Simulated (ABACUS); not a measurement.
A run of ABACUS 3.10.1 is set up as follows.

File INPUT:

```
INPUT_PARAMETERS
suffix              GaP
calculation         scf
basis_type          pw
pseudo_dir          ./
symmetry            1
dft_functional      pbe
ecutwfc             81
pseudo_rcut         10
nspin               1
nbands              28
ks_solver           dav
smearing_method     fd
smearing_sigma      0.00367493
scf_thr             1e-08
scf_nmax            100
mixing_type         broyden
mixing_beta         0.7
cal_force           1
cal_stress          1
out_chg             1
out_pot             2
out_elf             1
```

File STRU:

```
ATOMIC_SPECIES
Ga 69.7230 31_Ga_13_1.9_2.4_pbe_n_v1.0.upf
P 30.9738 15_P_5_1.8_1.9_pbe_n_v1.0.upf

LATTICE_CONSTANT
1.8897261246

LATTICE_VECTORS
3.8417188846 0.0000000000 0.0000000000
-1.9208594423 3.3270261483 0.0000000000
0.0000000000 0.0000000000 6.3329327300

ATOMIC_POSITIONS
Direct

Ga
0.0
2
0.3333333333 0.6666666667 0.0000544900 1 1 1
0.6666666667 0.3333333333 0.5000544900 1 1 1

P
0.0
2
0.3333333333 0.6666666667 0.3739455100 1 1 1
0.6666666667 0.3333333333 0.8739455100 1 1 1
```

KPT

```
K_POINTS
0
Gamma
6 6 3 0 0 0
```

Potentials or basis: SPMS ONCV 1.0 PBE, plane waves.

Command:

```sh
$ OMP_NUM_THREADS=1 mpirun -np 4 abacus > log
```

**Question.** What does it give for the pressure?

**Answer.** 2.7 GPa.

**Question.** What does it give for the band gap on the k mesh?

**Answer.** 1.36 eV, direct.

Forces in eV/Å, atoms in the order of the input:
```
Ga   0.000  0.000  0.006
Ga   0.000  0.000  0.006
P    0.000  0.000 -0.006
P    0.000  0.000 -0.006
```

Caveat: an odd mesh through Γ misses points on the zone boundary, where band edges often lie. A hybrid or GW would open this gap; PBE tends to underestimate it.

Time and hardware: the PBE band structure behind this (4 atoms in its input) took 17 s on 4 MPI ranks of AMD EPYC 7R43 (Zen 3). The host was shared with other jobs, which can slow a run.
